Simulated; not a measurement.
Input and command of a calculation (plane waves; scalar-relativistic PAW potentials unless the input names others):

```yaml
crystal:
  lattice:
    - [4.1189505525, 0.0, 0.0]
    - [0.0, 11.5322455328, 0.0]
    - [0.0, 0.0, 4.1201610104]
  atoms:
    - { symbol: Sn, position: [0.5, 0.6273017456, 0.75] }
    - { symbol: Sn, position: [0.0, 0.8726982544, 0.25] }
    - { symbol: Sn, position: [0.0, 0.1273017456, 0.75] }
    - { symbol: Sn, position: [0.5, 0.3726982544, 0.25] }
    - { symbol: S, position: [0.5, 0.8510450979, 0.75] }
    - { symbol: S, position: [0.0, 0.6489549021, 0.25] }
    - { symbol: S, position: [0.0, 0.3510450979, 0.75] }
    - { symbol: S, position: [0.5, 0.1489549021, 0.25] }
basis:
  ecutwfc: 420
kpoints:
  mp_grid: { grid: [10, 4, 10] }
hamiltonian:
  xc: gga
scf:
  occupations: { method: gaussian, width: 0.1 }
  max_iter: 80
output:
  forces: true
  eigenvalues: true
  stress: true
```

```bash
dft run input.yaml --threads 1 --pin off --max-ram 2560MiB --backend cpu --events-out ev --progress --plain --runs-dir out
```

Question: Will this input run?

Answer: The program refuses it, because of an unknown functional (hamiltonian.xc: "pbesol" → "gga"). With the sound run's settings it is accepted.

Abridged log:
```
Error: YAML parse error: error: line 20 column 7: hamiltonian.xc: unknown variant `gga`, expected one of `lda`, `lda-pw`, `pw92`, `pbe`, `pbesol`, `rpbe`, `revpbe`, `blyp`, `pbe0`, `revpbe0`, `b3lyp`, `b3lyp5`, `hse06`, `wpbeh`, `hiss`, `lc_wpbe`, `cam_b3lyp`, `hf`, `r2scan`, `r2scanh`, `r2scan0`, `r2scan50`
  --> <input>:20:7
   |
18 |   mp_grid: { grid: [10, 4, 10] }
19 | hamiltonian:
20 |   xc: gga
   |       ^ hamiltonian.xc: unknown variant `gga`, expected one of `lda`, `lda-pw`, `pw92`, `pbe`, `pbesol`, `rpbe`, `revpbe`, `blyp`, `pbe0`, `revpbe0`, `b3lyp`, `b3lyp5`, `hse06`, `wpbeh`, `hiss`, `lc_wpbe`, `cam_b3lyp`, `hf`, `r2scan`, `r2scanh`, `r2scan0`, `r2scan50`
21 | scf:
22 |   occupations: { method: gaussian, width: 0.1 }
   |
```